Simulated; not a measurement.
Input and command of a plane-wave DFT calculation:

```yaml
crystal:
  lattice:
    - [6.9121085419, 0.0, 0.6373007838]
    - [0.0, 23.038811124, 0.0]
    - [-2.4803476132, 0.0, 6.4832525903]
  atoms:
    - { symbol: Ge, position: [0.7288644074, 0.2617847193, 0.2544612487] }
    - { symbol: Ge, position: [0.3858407401, 0.6250008633, 0.6324238389] }
    - { symbol: Ge, position: [0.8857805341, 0.8749988243, 0.6322808495] }
    - { symbol: Ge, position: [0.0078684841, 0.9882117843, 0.975307542] }
    - { symbol: Ge, position: [0.8857805341, 0.1250011757, 0.1322808495] }
    - { symbol: Ge, position: [0.3858407401, 0.3749991367, 0.1324238389] }
    - { symbol: Ge, position: [0.0078684841, 0.0117882157, 0.475307542] }
    - { symbol: Ge, position: [0.5079031596, 0.5117880877, 0.9754405476] }
    - { symbol: Ge, position: [0.2288629609, 0.2381978153, 0.2544441806] }
    - { symbol: Ge, position: [0.5079031596, 0.4882119123, 0.4754405476] }
    - { symbol: Ge, position: [0.7288644074, 0.7382152807, 0.7544612487] }
    - { symbol: Ge, position: [0.2288629609, 0.7618021847, 0.7544441806] }
    - { symbol: S, position: [0.1938585964, 0.1497236524, 0.1122968787] }
    - { symbol: S, position: [0.0372682258, 0.2530827909, 0.4655691772] }
    - { symbol: S, position: [0.6939468747, 0.3502841516, 0.1125038559] }
    - { symbol: S, position: [0.6939468747, 0.6497158484, 0.6125038559] }
    - { symbol: S, position: [0.5372664024, 0.7531245999, 0.9655725219] }
    - { symbol: S, position: [0.2572095342, 0.4467062941, 0.9144928563] }
    - { symbol: S, position: [0.719029089, 0.4969062559, 0.7838377838] }
    - { symbol: S, position: [0.7571490937, 0.9467109038, 0.4143745569] }
    - { symbol: S, position: [0.7571490937, 0.0532890962, 0.9143745569] }
    - { symbol: S, position: [0.3658086616, 0.3997287395, 0.4404766794] }
    - { symbol: S, position: [0.1938585964, 0.8502763476, 0.6122968787] }
    - { symbol: S, position: [0.2572095342, 0.5532937059, 0.4144928563] }
    - { symbol: S, position: [0.3658086616, 0.6002712605, 0.9404766794] }
    - { symbol: S, position: [0.865788298, 0.8997284708, 0.9403458988] }
    - { symbol: S, position: [0.1679573789, 0.3032845409, 1.0037651685] }
    - { symbol: S, position: [0.865788298, 0.1002715292, 0.4403458988] }
    - { symbol: S, position: [0.719029089, 0.5030937441, 0.2838377838] }
    - { symbol: S, position: [0.6679063764, 0.8032747469, 0.5036948186] }
    - { symbol: S, position: [0.2189891728, 0.0031015068, 0.7837085867] }
    - { symbol: S, position: [0.5372664024, 0.2468754001, 0.4655725219] }
    - { symbol: S, position: [0.1679573789, 0.6967154591, 0.5037651685] }
    - { symbol: S, position: [0.2189891728, 0.9968984932, 0.2837085867] }
    - { symbol: S, position: [0.0372682258, 0.7469172091, 0.9655691772] }
    - { symbol: S, position: [0.6679063764, 0.1967252531, 1.0036948186] }
basis:
  ecutwfc: 420
kpoints:
  mp_grid: { grid: [4, 2, 4] }
hamiltonian:
  xc: pbe
scf:
  occupations: { method: gaussian, width: 0.02 }
output:
  forces: true
  stress: true
  eigenvalues: true
relax:
  adjacent_minimum: "off"
  f_tol: 0.01
  max_steps: 80
  cell: { stress_tol: 0.05 }
```

```bash
dft run input.yaml --threads 4 --pin off --max-ram 10240MiB --backend cpu --events-out ev --progress --plain --runs-dir out
```

Processor: Intel(R) Xeon(R) 6975P-C (Granite Rapids), 4 threads, on a host shared with other jobs.

Question: How long does it run, and how much memory does it take?

Answer: About 2.1 min on 4 threads of Intel(R) Xeon(R) 6975P-C (Granite Rapids), with other jobs on the host, peak memory 5.3 GiB. It solves 192 bands at 20 k points (the mesh reduced by the symmetry that the task leaves, which can be less than the crystal's) with about 20837 plane waves (on the last cell), in 13 SCF iterations over 2 ionic steps.
